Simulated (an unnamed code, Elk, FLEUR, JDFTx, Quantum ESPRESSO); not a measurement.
SnTe: energy against volume and a worked fit

It takes space group Fm-3m (No. 225, cubic). Conventional cell: a = 6.302 Å, b = 6.302 Å, c = 6.302 Å, α = 90.00°, β = 90.00°, γ = 90.00°. Te (site symmetry m-3m) has 6 Sn at 3.15 Å as nearest neighbours. Sn (site symmetry m-3m) is surrounded by 6 Te at 3.15 Å.

The cell was scaled at fixed shape and fractions and run with JDFTx, PseudoDojo-SR-LDA-0.4.1-standard with smoothed tails, cutoff 1088 eV; LDA, k mesh 7 × 7 × 7 on the cell of 2 atoms, fermi-dirac occupations of 0.05 eV, no spin polarisation, no spin-orbit coupling. Energies are those that the program minimises, any entropy of the smearing included.

```tsv
V (Å³/atom)	energy over the lowest row (meV/atom)
29.4043	3.82
30.0299	0.00
30.6556	0.42
31.2812	?
31.9068	12.23
32.5324	22.86
33.1581	36.18
```

**Question.** Fit the third-order Birch-Murnaghan form, give V0, B0 and B′, and predict the energy left open.

**Answer.** With y = (V0/V)^(2/3), E = E0 + (9 V0 B0/16) [(y - 1)³ B′ + (y - 1)² (6 - 4y)]. Least squares through the rows shown give V0 = 30.2742 Å³/atom, E0 = -0.32 meV, B0 = 50.28 GPa (1 eV/Å³ = 160.218 GPa) and B′ = 4.48, with a largest miss of 0.01 meV. At V = 31.2812 the form with these constants gives 4.63 meV; the run gave 4.64 meV an atom. Other set-ups at this level, from all their volumes (Å³/atom, GPa): Elk, all-electron APW+lo, large basis: V0 30.262, B0 50.53; FLEUR, all-electron, FLAPW: V0 30.245, B0 50.22; the unnamed code, all-electron LAPW, scalar-relativistic: V0 30.255, B0 50.19; Quantum ESPRESSO, PseudoDojo 0.4.1 SR LDA standard: V0 30.268, B0 50.28.

Wall time of the runs with 2 atoms in the input, where recorded: LDA equation of state in the unnamed code, 38 s on one thread of Arm Neoverse V2. The hosts were shared with other jobs. The unnamed code was a development build. Quantum ESPRESSO was version 7.5.
